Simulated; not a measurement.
NiS:

```xyz
4
Lattice="3.4250 0.0000 0.0000 -1.7125 2.9661 0.0000 0.0000 0.0000 5.3400" Properties=species:S:1:pos:R:3 pbc="T T T"
Ni    0.0000    0.0000    2.6700
Ni    0.0000    0.0000    0.0000
S     1.7125    0.9887    4.0050
S     0.0000    1.9774    1.3350
```

Base run:

| Property | Result |
| --- | --- |
| Program | unnamed code |
| Functional | PBEsol |
| Potentials or basis | all-electron LAPW, scalar-relativistic |
| Cutoff | 245 eV (chosen from the basis error) |
| Basis error allowed | 0.002 eV/atom |
| k mesh | 9 × 9 × 5 |
| Occupations | fermi-dirac, width 0.05 eV |
| Spin | collinear spin, ferromagnetic start |
| Starting moments | [1.0, 1.0, 0.0, 0.0] μB |

Its results: pressure -8.4 GPa; net moment 0.00 μB per cell.

**Question.** The run is repeated on the same cell with these changes: functional from PBEsol to LDA. What comes out?

**Answer.** Pressure -12.5 GPa; net moment 0.00 μB per cell.

LDA binds more tightly than PBEsol, so the same cell stands under less pressure.

Caveats: the starting moments weren't kept.

Wall times with 4 atoms in the input: PBEsol band structure, 13 s; LDA band structure, 13 s. They ran on 4 threads of Intel Xeon Platinum 8488C (Sapphire Rapids). Each time covers all that its run computed. The hosts were shared, and the program was a development build.
